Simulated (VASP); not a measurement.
The system is SmCo5.

```
Sm Co
1.0
     5.00200    0.00000    0.00000
    -2.50100    4.33186    0.00000
     0.00000    0.00000    3.96400
Sm Co
1 5
Direct
  0.00000 0.00000 0.00000
  0.00000 0.50000 0.50000
  0.50000 0.50000 0.50000
  0.50000 0.00000 0.50000
  0.66667 0.33333 0.00000
  0.33333 0.66667 0.00000
```

| Item | Value |
| --- | --- |
| Program | VASP 6.6.1 |
| Task | relaxation of cell and atoms |
| Functional | RPBE |
| Dispersion | D3 |
| Potentials or basis | VASP PAW PBE potentials, release 64 (Sm, Co) |
| Cutoff | 600 eV |
| k mesh | 5 × 5 × 5 |
| Occupations | fermi-dirac, width 0.05 eV |
| Spin | collinear spin, ferromagnetic start |
| Starting moments | [5.0, 2.0, 2.0, 2.0, 2.0, 2.0] μB |

At the start: pressure -3.3 GPa; volume 14.32 Å³/atom.

Question: Where does the relaxation end?

Answer: Over 13 steps the energy falls by 107.8 meV/atom and the volume is 13.79 Å³/atom (-3.7 %); space group P6/mmm (No. 191, to 0.05 Å); moment 1.85 μB per cell.

Step by step:
| step | energy change (eV) | largest force (eV/Å) | pressure (GPa) | volume (Å³) |
| --- | --- | --- | --- | --- |
| 1 | 0.0000 | 0.0000 | -3.29 | 85.89 |
| 2 | -0.5487 | 0.0000 | 3.64 | 82.29 |
| 3 | -0.6366 | 0.0000 | -2.14 | 84.13 |
| 4 | -0.6432 | 0.0000 | -1.08 | 83.46 |
| 5 | -0.6451 | 0.0000 | -0.31 | 82.98 |
| 6 | -0.6452 | 0.0000 | -0.11 | 82.88 |
| 7 | -0.6464 | 0.0000 | 0.11 | 82.70 |
| 8 | -0.6467 | 0.0000 | 0.20 | 82.61 |
| 9 | -0.6465 | 0.0000 | 0.42 | 82.43 |
| 10 | -0.6467 | 0.0000 | 0.24 | 82.55 |
| 11 | -0.6468 | 0.0000 | -0.22 | 82.80 |
| 12 | -0.6469 | 0.0000 | 0.16 | 82.68 |
| 13 | -0.6468 | 0.0000 | -0.06 | 82.73 |

Final structure:
```
CELL_PARAMETERS angstrom
4.93454 0.00000 0.00000
-2.46727 4.27344 0.00000
0.00000 0.00000 3.92310
ATOMIC_POSITIONS crystal
Sm 0.00000 0.00000 0.00000
Co 0.00000 0.50000 0.50000
Co 0.50000 0.50000 0.50000
Co 0.50000 0.00000 0.50000
Co 0.66667 0.33333 0.00000
Co 0.33333 0.66667 0.00000
```

Caveat: the magnetic or orbital state may not be the lowest; the PAW data sets were made with another functional, which shifts forces and pressure a little; without U or exact exchange the f levels are misplaced, which can close gaps and shift moments and volumes; pairwise dispersion overbinds metals, which lowers pressure and volume.

Timing: the RPBE+D3 cell relaxation behind this (6 atoms in its input) took 72 min of wall time on one MPI rank of Intel Xeon 6975P-C (Granite Rapids). Launch command: `mpirun -np 1 vasp_std > vasp.out`. The host was shared, so the time is rough.
